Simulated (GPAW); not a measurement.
# CrN (F-43m) in GPAW: convergence with smearing function

Aim: find how far smearing function must go before the results for CrN settle, at r2SCAN. This setting moves, with any that are tied to it; all else stays.

Program: GPAW 26.7.0. These are calculated values, not measurements. Logs are shortened: lines on timing, memory, paths and dates and some standing lists are left out, and cuts for length are marked. The log counts tension as positive stress, the text compression.

### Step 1. The structure

The structure is cubic, space group F-43m (No. 216). Conventional cell: a = 4.400 Å, b = 4.400 Å, c = 4.400 Å, α = 90.00°, β = 90.00°, γ = 90.00°. Around Cr (site symmetry -43m) lie 4 N at 1.91 Å. N (site symmetry -43m) has 4 Cr at 1.91 Å as nearest neighbours.

The cell comes from a database or a generator and needn't be the stable form of this composition.

### Step 2. With smearing function fermi-dirac

The input, run.py:

```python
from ase import Atoms
from ase.dft.bandgap import bandgap
from ase.io import write
from ase.units import GPa
from gpaw import GPAW, PW

atoms = Atoms(['Cr', 'N'],
              cell=[[0.0, 2.19985822, 2.19985822],
                    [2.19985822, 0.0, 2.19985822],
                    [2.19985822, 2.19985822, 0.0]],
              scaled_positions=[[0.75, 0.75, 0.75],
                                [0.0, 0.0, 0.0]],
              pbc=True)
atoms.set_initial_magnetic_moments([3.0, 0.0])

calc = GPAW(mode=PW(800),
            xc='MGGA_X_R2SCAN+MGGA_C_R2SCAN',
            kpts={'size': (8, 8, 8), 'gamma': True},
            occupations={'name': 'fermi-dirac', 'width': 0.1},
            nbands=15,
            convergence={'density': 1e-05, 'energy': 1e-05},
            maxiter=100,
            txt='gpaw.txt')
atoms.calc = calc
energy = atoms.get_potential_energy()
forces = atoms.get_forces()
stress = atoms.get_stress()
calc.write('gs.gpw')
write('result.traj', atoms)
print(f'Energy: {energy:.6f} eV')
print('Forces (eV/A):')
print(forces.round(4))
print('Stress (GPa):', (stress / GPa).round(3))
print('Moments:', calc.get_magnetic_moments().round(3))
print('Fermi level:', round(calc.get_fermi_level(), 4), 'eV')
print(f'Gap: {bandgap(calc)[0]:.4f} eV, direct: {bandgap(calc, direct=True)[0]:.4f} eV')
```

Potentials or basis: GPAW PAW data sets (gpaw-data 1.2.1), pw.

Run with:

```
OMP_NUM_THREADS=1 python run.py
```

Run time: 80 s. Hardware: 1 thread of Arm Neoverse V2, shared host; peak memory 0.25 GiB.

It converged, with:

```yaml
Free_energy: -24.8891 eV
Pressure: 0.7 GPa
Band_gap_on_the_k_mesh: none (metal or under the smearing width)
Net_moment: 2.14 μB per cell
Site_moments: Cr +2.14; N -0.07 μB
```

### Step 3. With smearing function gaussian

run.py: that of step 2 with these lines changed.

```diff
@@ -18,3 +18,3 @@
             kpts={'size': (8, 8, 8), 'gamma': True},
-            occupations={'name': 'fermi-dirac', 'width': 0.1},
+            occupations={'name': 'methfessel-paxton', 'order': 0, 'width': 0.1},
             nbands=15,
```

Potentials or basis: GPAW PAW data sets (gpaw-data 1.2.1), pw.

Run with:

```
OMP_NUM_THREADS=1 python run.py
```

Run time: 80 s. Hardware: 1 thread of Arm Neoverse V2, shared host; peak memory 0.25 GiB.

The run converged. Its results:

- Free energy: -24.8762 eV
- Pressure: 0.8 GPa
- Band gap on the k mesh: none (metal or under the smearing width)
- Net moment: 2.15 μB per cell
- Site moments: Cr +2.14; N -0.07 μB

### Step 4. With smearing function marzari-vanderbilt

run.py: that of step 3 with these lines changed.

```diff
@@ -18,3 +18,3 @@
             kpts={'size': (8, 8, 8), 'gamma': True},
-            occupations={'name': 'methfessel-paxton', 'order': 0, 'width': 0.1},
+            occupations={'name': 'marzari-vanderbilt', 'width': 0.1},
             nbands=15,
```

Run with:

```
OMP_NUM_THREADS=1 python run.py
```

Wall time 99 s (1 thread of Arm Neoverse V2, shared host); peak memory 0.25 GiB.

It converged, with:

| Property | Result |
| --- | --- |
| Free energy | -24.8727 eV |
| Pressure | 0.5 GPa |
| Band gap on the k mesh | none (metal or under the smearing width) |
| Net moment | 2.13 μB per cell |
| Site moments | Cr +2.13; N -0.07 μB |

### Step 5. With smearing function methfessel-paxton

run.py: that of step 4 with these lines changed.

```diff
@@ -18,3 +18,3 @@
             kpts={'size': (8, 8, 8), 'gamma': True},
-            occupations={'name': 'marzari-vanderbilt', 'width': 0.1},
+            occupations={'name': 'methfessel-paxton', 'width': 0.1, 'order': 1},
             nbands=15,
```

Run with:

```
OMP_NUM_THREADS=1 python run.py
```

Run time: 94 s. Hardware: 1 thread of Arm Neoverse V2, shared host; peak memory 0.25 GiB.

It converged, with:

* Free energy: -24.8729 eV
* Pressure: 0.7 GPa
* Band gap on the k mesh: none (metal or under the smearing width)
* Net moment: 2.14 μB per cell
* Site moments: Cr +2.13; N -0.07 μB

### Step 6. With smearing function tetrahedron-method

run.py: that of step 5 with these lines changed.

```diff
@@ -18,3 +18,3 @@
             kpts={'size': (8, 8, 8), 'gamma': True},
-            occupations={'name': 'methfessel-paxton', 'width': 0.1, 'order': 1},
+            occupations={'name': 'tetrahedron-method'},
             nbands=15,
```

Potentials or basis: GPAW PAW data sets (gpaw-data 1.2.1), pw.

Run with:

```
OMP_NUM_THREADS=1 python run.py
```

It took 73 s on 1 thread of Arm Neoverse V2, shared host; peak memory 0.25 GiB.

The run converged. Its results:

```
Free energy            : -24.8297 eV
Pressure               : 1.1 GPa
Band gap on the k mesh : none (metal or under the smearing width)
Net moment             : 2.15 μB per cell
Site moments           : Cr +2.14; N -0.07 μB
```

### Step 7. With smearing function improved-tetrahedron-method

run.py: that of step 6 with these lines changed.

```diff
@@ -18,3 +18,3 @@
             kpts={'size': (8, 8, 8), 'gamma': True},
-            occupations={'name': 'tetrahedron-method'},
+            occupations={'name': 'improved-tetrahedron-method'},
             nbands=15,
```

Run with:

```
OMP_NUM_THREADS=1 python run.py
```

Run time: 73 s. Hardware: 1 thread of Arm Neoverse V2, shared host; peak memory 0.25 GiB.

It converged, with:

```yaml
Free_energy: -24.8845 eV
Pressure: 0.6 GPa
Band_gap_on_the_k_mesh: none (metal or under the smearing width)
Net_moment: 2.15 μB per cell
Site_moments: Cr +2.14; N -0.07 μB
```

### Step 8. With smearing function fixed

run.py: that of step 7 with these lines changed.

```diff
@@ -18,3 +18,3 @@
             kpts={'size': (8, 8, 8), 'gamma': True},
-            occupations={'name': 'improved-tetrahedron-method'},
+            occupations={'width': 0.0},
             nbands=15,
```

Potentials or basis: GPAW PAW data sets (gpaw-data 1.2.1), pw.

Run with:

```
OMP_NUM_THREADS=1 python run.py
```

gpaw.txt:

```text
__  _  _
 | _ |_)|_||  |
 |__||  | ||/\| - 26.7.0

Input parameters:
  mode=PW(ecut=800.0),
  convergence={'density': 1e-05, 'energy': 1e-05},
  kpts=MonkhorstPack(size=(8, 8, 8), gamma=True),
  maxiter=100,
  nbands=15,
  occupations=Occupations(width=0.0),
  xc=XC(name='MGGA_X_R2SCAN+MGGA_C_R2SCAN')

Diagonalizing LCAO Hamiltonian
Converting LCAO to pw mode

                 Cr

       N

Atoms  # Å, Bohr magnetons
|   | symbol |        x |        y |        z |    initial magnetic moments |
|---|--------|----------|----------|----------|-----------------------------|
| 0 |     Cr | 3.299787 | 3.299787 | 3.299787 | ( 0.0000,  0.0000,  3.0000) |
| 1 |      N | 0.000000 | 0.000000 | 0.000000 | ( 0.0000,  0.0000,  0.0000) |

Unit cell  # Å
| periodic |        x |        y |        z |  lengths |    angles |
|----------|----------|----------|----------|----------|-----------|
|      yes | 0.000000 | 2.199858 | 2.199858 | 3.111069 | 60.000000 |
|      yes | 2.199858 | 0.000000 | 2.199858 | 3.111069 | 60.000000 |
|      yes | 2.199858 | 2.199858 | 0.000000 | 3.111069 | 60.000000 |

Number of symmetries: 24
Symmetry operations  # r_c * U_cc + t_c -> r_c
|    | kind |            matrix            |
|----|------|------------------------------|
|  0 |  E   |  1, 0, 0,  0, 1, 0,  0, 0, 1 |
|  1 |  σ   |  1, 0, 0,  0, 0, 1,  0, 1, 0 |
|  2 |  σ   |  1, 0,-1,  0, 1,-1,  0, 0,-1 |
|  3 |  C3  |  1, 0,-1,  0, 0,-1,  0, 1,-1 |
|  4 |  C3  |  1,-1, 0,  0,-1, 1,  0,-1, 0 |
|  5 |  σ   |  1,-1, 0,  0,-1, 0,  0,-1, 1 |
|  6 |  σ   |  0, 1, 0,  1, 0, 0,  0, 0, 1 |
|  7 |  C3  |  0, 1, 0,  0, 0, 1,  1, 0, 0 |
|  8 |  C2  |  0, 1,-1,  1, 0,-1,  0, 0,-1 |
|  9 |  S4  |  0, 1,-1,  0, 0,-1,  1, 0,-1 |
| 10 |  C3  |  0, 0, 1,  1, 0, 0,  0, 1, 0 |
| 11 |  σ   |  0, 0, 1,  0, 1, 0,  1, 0, 0 |
| 12 |  S4  |  0, 0,-1,  1, 0,-1,  0, 1,-1 |
| 13 |  C3  |  0, 0,-1,  0, 1,-1,  1, 0,-1 |
| 14 |  S4  |  0,-1, 1,  1,-1, 0,  0,-1, 0 |
| 15 |  C2  |  0,-1, 1,  0,-1, 0,  1,-1, 0 |
| 16 |  C3  |  0,-1, 0,  1,-1, 0,  0,-1, 1 |
| 17 |  S4  |  0,-1, 0,  0,-1, 1,  1,-1, 0 |
| 18 |  S4  | -1, 1, 0, -1, 0, 1, -1, 0, 0 |
| 19 |  C3  | -1, 1, 0, -1, 0, 0, -1, 0, 1 |
| 20 |  C3  | -1, 0, 1, -1, 1, 0, -1, 0, 0 |
| 21 |  S4  | -1, 0, 1, -1, 0, 0, -1, 1, 0 |
| 22 |  σ   | -1, 0, 0, -1, 1, 0, -1, 0, 1 |
| 23 |  C2  | -1, 0, 0, -1, 0, 1, -1, 1, 0 |

BZ-sampling:
  Number of BZ points: 512
  Number of IBZ points: 29

  Monkhorst-Pack size: [8, 8, 8]
  Monkhorst-Pack shift: [0.0625, 0.0625, 0.0625]

K-points  # in reciprocal-cell coordinates
|     |                                coordinates |     weight |
|-----|--------------------------------------------|------------|
|   0 | (  0.00000000,   0.00000000,   0.00000000) | 0.00195312 |
|   1 | (  0.12500000,   0.12500000,   0.00000000) | 0.01171875 |
|   2 | (  0.12500000,   0.12500000,   0.12500000) | 0.01562500 |
|   3 | (  0.25000000,   0.12500000,   0.12500000) | 0.02343750 |
|   4 | (  0.25000000,   0.25000000,   0.00000000) | 0.01171875 |
|   5 | (  0.25000000,   0.25000000,   0.12500000) | 0.04687500 |
|   6 | (  0.25000000,   0.25000000,   0.25000000) | 0.01562500 |
|   7 | (  0.37500000,   0.25000000,  -0.37500000) | 0.04687500 |
|   8 | (  0.37500000,   0.25000000,   0.12500000) | 0.04687500 |
|   9 | (  0.37500000,   0.25000000,   0.25000000) | 0.04687500 |
| ... |                                            |            |
|  28 | (  0.50000000,   0.50000000,   0.50000000) | 0.00781250 |

Plane wave coefficients: 1108
Cutoff: 800.0 eV

Spin-components: 2 (collinear spins)
Bands:           15
Projectors:      11
Spin-degeneracy: 1
Datatype:        complex128

Parallelization:
  kpt:    1
  domain: 1
  band:   1

Density:
  Valence electrons: 11.0
  Components: 2
  Grid points: [21 21 21]
  Charge: 0.0  # |e|

Potential:
  Grid points: [21 21 21]

species:
  Cr:
    name:    Chromium
    Z:       24.0
    valence: 6
    core:    18
    charge:  0.0  # [|e|]
    compensation charges:
      type: gauss
      rc: 0.35  # [Å]
      lmax: 2
    cutoffs:
      filter: 2.14  # [Å]
      core: 3.04  # [Å]
    projectors
    | kind |    occ | energy [eV] | rcut [Å] |
    |------|--------|-------------|----------|
    |   4s |  1.000 |      -4.007 |    1.164 |
    |   4p |  0.000 |      -0.989 |    1.217 |
    |   3d |  5.000 |      -2.913 |    1.111 |
    |    s |        |      23.205 |    1.164 |
    |    p |        |      26.223 |    1.217 |
    |    d |        |      24.299 |    1.111 |

    Using partial waves for Cr as LCAO basis

  N:
    name:    Nitrogen
    Z:       7.0
    valence: 5
    core:    2
    charge:  0.0  # [|e|]
    compensation charges:
      type: gauss
      rc: 0.18  # [Å]
      lmax: 2
    cutoffs:
      filter: 1.11  # [Å]
      core: 0.96  # [Å]
    projectors
    | kind |    occ | energy [eV] | rcut [Å] |
    |------|--------|-------------|----------|
    |   2s |  2.000 |     -18.583 |    0.603 |
    |   2p |  3.000 |      -7.089 |    0.529 |
    |    s |        |       8.629 |    0.603 |
    |    p |        |      20.123 |    0.529 |
    |    d |        |       0.000 |    0.577 |

    Using partial waves for N as LCAO basis

Reference energy: -30064.098954  # eV

eigensolver:
  PPCG
  Converge bands: occupied
  niter=2

density mixing:
  MSR1-Mixer
  Pratt-step length: 0.05
  Maximum mixing coefficient: 0.75
  Old densities: 10
  SVD Regularization: 0.005
  Good broyden scale: 1.0
  Trust region scale: 1.0
  Backstep threshold: 4.0
  History deletion threshold: 6.0
  Fourier metric: weight=20.0, sigma=0.015

occupation numbers:
  # Zero width

poisson solver:
  ecut: 6400.0  # eV

xc functional:
  name: MGGA_X_R2SCAN+MGGA_C_R2SCAN with 2 nearest neighbor stencil

convergence criteria:
- Maximum integral of absolute [dens]ity change: 1e-05 electrons / valence electron
- Maximum [total energy] change in last 3 cyles: 1e-05 eV / valence electron
- Maximum integral of absolute [eigenst]ate change: 4e-08 eV^2 / valence electron
maximum number of iterations: 100

SCF iterations
|iter     | |      energy | eigst |  dens |  magmom |
|---------|-|-------------|-------|-------|---------|
|iter:   1| |  -27.022230 | +0.21 |       |  +2.9877|
|iter:   2| |  -24.980550 | -0.91 | -0.58 |  +2.9573|
|iter:   3| |  -24.602903 | -0.67 | -0.62 |  +2.7428|
|iter:   4| |  -24.750847 | -1.88 | -0.97 |  +2.5877|
|iter:   5| |  -24.854772 | -2.22 | -1.18 |  +2.3561|
|iter:   6| |  -24.869835 | -2.96 | -1.71 |  +2.2748|
|iter:   7| |  -24.871325 | -3.88 | -2.33 |  +2.2695|
|iter:   8| |  -24.871792 | -4.15 | -2.65 |  +2.2688|
|iter:   9| |  -24.871812 | -5.34 | -3.25 |  +2.2698|
|iter:  10| |  -24.871816c| -5.87 | -3.56 |  +2.2700|
|iter:  11| |  -24.871817c| -7.11 | -4.18 |  +2.2697|
|iter:  12| |  -24.871817c| -7.56c| -4.56 |  +2.2695|
|iter:  13| |  -24.871817c| -7.84c| -5.09c|  +2.2695|

Converged in 13 steps
Energy contributions relative to reference atoms: (reference = -30064.098954)

Energy contributions:
  Kinetic:          -2.935443
  Coulomb:          -2.987183
  Zero:              0.297078
  External:          0.000000
  Xc:              -19.246268
  Entropy:           0.000000
  Spinorbit:         0.000000
  ----------------------------
  Free energy:     -24.871817
  Extrapolated:    -24.871817

dipole moment: (-7.295844, -7.295844, -7.295844)  # |e|*Ang

Total magnetic moment: (0.000000, 0.000000, 2.269520)

Local magnetic moments
|        x |        y |         z |
|----------|----------|-----------|
| 0.000000 | 0.000000 |  2.233821 |  # Cr   0
| 0.000000 | 0.000000 | -0.071453 |  # N    1

Fermi level: 8.964
Eigenvalues  # (at kpt = [0.000, 0.000, 0.000])
| band index |      eig [eV] | occ [0-1] |      eig [eV] | occ [0-1] |
|------------|---------------|-----------|---------------|-----------|
|          0 |        -8.505 |     1.000 |        -8.612 |     1.000 |
|          1 |         2.994 |     1.000 |         3.612 |     1.000 |
|          2 |         2.994 |     1.000 |         3.612 |     1.000 |
|          3 |         2.994 |     1.000 |         3.612 |     1.000 |
|          4 |         6.744 |     1.000 |        10.706 |     0.000 |
|          5 |         6.744 |     1.000 |        10.706 |     0.000 |
|          6 |        11.751 |     0.000 |        12.207 |     0.000 |
|          7 |        13.161 |     0.000 |        14.436 |     0.000 |
|          8 |        13.161 |     0.000 |        14.436 |     0.000 |
|          9 |        13.161 |     0.000 |        14.436 |     0.000 |
|         10 |        16.873 |     0.000 |        18.907 |     0.000 |
|         11 |        16.873 |     0.000 |        18.907 |     0.000 |
|         12 |        16.873 |     0.000 |        18.907 |     0.000 |
|        ... |               |           |               |           |
|         14 |        24.773 |     0.000 |        25.920 |     0.000 |

No gap
No difference between direct/indirect transitions

Forces  # eV/Ang
|        x |        y |        z |
|----------|----------|----------|
| -0.00000 |  0.00000 |  0.00000 |  # Cr   0
|  0.00000 | -0.00000 | -0.00000 |  # N    1

Stress tensor  # eV/Ang^3
|         x |         y |         z |
|-----------|-----------|-----------|
| -0.014382 | -0.000000 | -0.000000 |
| -0.000000 | -0.014382 |  0.000000 |
| -0.000000 |  0.000000 | -0.014382 |

# Writing to gs.gpw (mode='')
```

Run time: 72 s. Hardware: 1 thread of Arm Neoverse V2, shared host; peak memory 0.25 GiB.

What came out:

- Free energy: -24.8718 eV
- Pressure: 2.3 GPa
- Band gap on the k mesh: none (metal or under the smearing width)
- Net moment: 2.27 μB per cell
- Site moments: Cr +2.23; N -0.07 μB

### Step 9. Summary

```tsv
smearing function	energy less the tightest run, at zero smearing (meV/atom)	pressure (GPa)	largest site moment (μB)	SCF cycles	CPU time (s)	peak memory (GiB)
fermi-dirac	-1.95	0.75	2.14	14	80	0.25
gaussian	-0.56	0.84	2.14	14	79	0.25
marzari-vanderbilt	-0.46	0.54	2.13	18	99	0.25
methfessel-paxton	-0.27	0.68	2.13	17	94	0.25
tetrahedron-method	21.07	1.06	2.14	13	73	0.25
improved-tetrahedron-method	-6.34	0.60	2.14	13	73	0.25
fixed	0.00	2.30	2.23	13	72	0.25
```

Not settled before the last step: the energy (to 1 meV/atom), the pressure (to 0.1 GPa), the largest site moment (to 0.02 μB). Narrower smearing needs a denser k mesh, so at a fixed mesh the narrowest width isn't the most accurate. The tightest run that finished is the yardstick and may itself not be fully converged.

Caveats: the PAW data sets were made with another functional, which shifts forces and pressure a little; a cell with one magnetic atom can't hold antiferromagnetic order, which such compounds often take.
